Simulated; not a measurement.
Crystal: CoSn2.

```
CELL_PARAMETERS angstrom
-3.18250 3.18250 2.72850
3.18250 -3.18250 2.72850
3.18250 3.18250 -2.72850
ATOMIC_POSITIONS crystal
Sn 0.84200 0.65800 0.50000
Sn 0.34200 0.84200 0.18400
Sn 0.15800 0.34200 0.50000
Sn 0.65800 0.15800 0.81600
Co 0.75000 0.75000 0.00000
Co 0.25000 0.25000 0.00000
```

Base run:

| Property | Result |
| --- | --- |
| Program | unnamed code |
| Functional | PBEsol |
| Potentials or basis | built-in PAW |
| Cutoff | 420 eV (not typed: the program's choice for these potentials) |
| k mesh | 6 × 6 × 6 |
| Occupations | fermi-dirac, width 0.05 eV |
| Spin | collinear spin, ferromagnetic start |
| Starting moments | [0.0, 0.0, 0.0, 0.0, 1.5, 1.5] μB |
| Fixed moment | 3 μB |

Its results: pressure 0.1 GPa; site moments Sn +0.05; Co +1.32 μB; largest force 0.729 eV/Å.

Problem. The run is repeated on the same cell with these changes: fixed moment from 3 μB to 4 μB; moments at the start from [0.0, 0.0, 0.0, 0.0, 1.5, 1.5] to [0.0, 0.0, 0.0, 0.0, 2.0, 2.0]. What comes out?

Solution. Pressure 2.6 GPa; site moments Sn +0.09; Co +1.62 μB; largest force 0.633 eV/Å.

Caveats: the total moment is fixed, so each spin has its own Fermi level; the PAW data sets come from PBE, with cores solved anew for the run's functional, which leaves a small shift of forces and pressure; the thresholds are loose for stress.

Time and hardware: of two timed runs behind this (PBEsol single point; inputs of 6 atoms), the shorter took 30 s of wall time and the longer 35 s, on 2 threads of Arm Neoverse N1. Launch command: `dft run input.yaml --threads 2 --pin off --max-ram 5632MiB --backend cpu --events-out ev --progress --plain --runs-dir out`. The hosts were shared, so the times are rough. The program was a development build.
